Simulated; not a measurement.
**ZrCu: checking dH/dP = V**

Level of theory: DFT PBEsol, scalar-relativistic, plane waves, PAW. (420 eV cutoff, 14×14×14 k-mesh, Gaussian smearing of 0.10 eV, no spin polarisation)

Reference structure (relaxed):

```
Zr Cu
1.0
     3.22506    0.00000    0.00000
     0.00000    3.22506    0.00000
     0.00000    0.00000    3.22506
Zr Cu
1 1
Direct
  0.50000 0.50000 0.50000
  0.00000 0.00000 0.00000
```

Cell and atoms were relaxed at each target pressure within the start's symmetry (Pm-3m), at zero temperature; other phases can be more stable under pressure. H = E + PV with P the target; E is the free energy at the smearing used, whose derivative the pressure is, per atom and counted from zero pressure.

```csv
P (GPa),V (Å³/atom),E − E0 (meV),H − H0 (meV)
0,16.772,0.0,0.0
3,16.411,3.3,310.6
8,15.885,21.1,814.3
15,15.268,65.0,1494.4
30,14.246,206.0,2873.4
60,12.859,585.7,5401.2
```

**Question.** Thermodynamics gives dH/dP = V along a relaxed path. Integrate V over P by the trapezoid rule and compare with the computed enthalpies.

**Answer.** With 1 eV/Å³ = 160.22 GPa, each step adds the mean volume times ΔP / 160.22:
| P (GPa) | ∫V dP (meV) | H − H0 (meV) | difference (meV) |
| --- | --- | --- | --- |
| 3 | 310.7 | 310.6 | 0.1 |
| 8 | 814.6 | 814.3 | 0.3 |
| 15 | 1495.1 | 1494.4 | 0.8 |
| 30 | 2876.7 | 2873.4 | 3.3 |
| 60 | 5414.3 | 5401.2 | 13.1 |

V(P) curves upward, so the trapezoid rule runs high; integrating a smooth curve through the same points puts that excess at about 12.9 meV at 60 GPa, against the 13.1 meV found.

**Question.** At 60 GPa, how much of the enthalpy change is stored energy and how much is the PV term?

**Answer.** E rises by 586 meV/atom and PV is 60 × 12.859 / 160.22 = 4815 meV/atom, so PV makes 89 % of ΔH. So between rival structures at high pressure a small difference in volume can outweigh the difference in energy: 1 % of this volume is worth 48.2 meV/atom at this pressure.

**Question.** What bulk modulus do the lowest pressures give?

**Answer.** From the pressures that the runs reached, -3.00 GPa (17.180 Å³) and 2.99 GPa (16.411 Å³), B = −ΔP/Δln V = 5.99 / 0.0458 = 131 GPa, a mean over that range.

Run times: 7 of the runs behind this (inputs of 2 atoms) took 6.4 to 26 s of wall time each (median 7.5 s), on one thread (processor not recorded). Among them: PBEsol cell relaxation, 26 s. The program was a development build.
